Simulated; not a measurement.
**Calculated ³³S NMR of the central transition for Sr3B2S6**

Cell: a Materials Project structure (computed, not necessarily an observed phase), taken as it stands.

Space group C2/c (No. 15); a = 10.2495, b = 6.6493, c = 15.5149 Å, β = 102.24°.

```csv
site,Wyckoff,site symmetry,x,y,z
Sr1,8f,1,0.6627,0.0144,0.5868
Sr5,4e,2,0.5000,0.5204,0.7500
B,8f,1,0.3614,0.1043,0.6352
S11,8f,1,0.4252,0.2981,0.5705
S13,8f,1,0.2784,0.8061,0.2200
S17,8f,1,0.3889,0.1570,0.1078
```

One atom of each set is listed; the run and its k-mesh use a cell of 22 atoms with edges of 6.11, 6.11, 15.51 Å.

The numbers come from a DFT calculation (PBE, plane waves and PAW, scalar-relativistic, 420 eV cutoff, Γ-centred 5×5×2 k-points, Fermi–Dirac smearing 0.02 eV).

³³S has I = 3/2 and Q = -69.40 mb (Pyykkö 2018); at 21.1 T its Larmor frequency is ν₀ = 69.0 MHz. Only the quadrupole interaction is simulated: positions count from each site's isotropic chemical shift, and shift anisotropy, dipolar and J coupling are left out.

Task: What does the ³³S spectrum (static powder) show for each site?

Result: 

```json
{"site": "S11", "first shell": "1 B at 1.84 Å; also 4 Sr at 3.05–3.19 Å", "C_Q (MHz)": "-12.4", "η": "0.93", "P_Q (MHz)": "14.1", "δ_QIS (ppm)": "-1040", "breadth (kHz)": "538"}
{"site": "S13", "first shell": "1 B at 1.81 Å; also 4 Sr at 3.03–3.20 Å", "C_Q (MHz)": "14.9", "η": "0.81", "P_Q (MHz)": "16.5", "δ_QIS (ppm)": "-1424", "breadth (kHz)": "731"}
{"site": "S17", "first shell": "1 B at 1.83 Å; also 4 Sr at 3.10–3.15 Å", "C_Q (MHz)": "-13.4", "η": "0.95", "P_Q (MHz)": "15.4", "δ_QIS (ppm)": "-1236", "breadth (kHz)": "640"}
```

δ_QIS = −(ν_Q²/30ν₀²)[I(I+1) − 3/4](1 + η²/3) × 10⁶ ppm with ν_Q = 3|C_Q|/[2I(2I−1)]; it falls as 1/B₀² in ppm, and the breadth as 1/B₀ in kHz.

Cost: the run behind this (22 atoms in its input) took 86 s of wall time on one thread of Arm Neoverse V1. Launch command: `dft run input.yaml --threads 1 --pin off --max-ram 2560MiB --backend cpu --events-out ev --progress --plain --runs-dir out`. The host was shared, so the time is rough. The program was a development build.
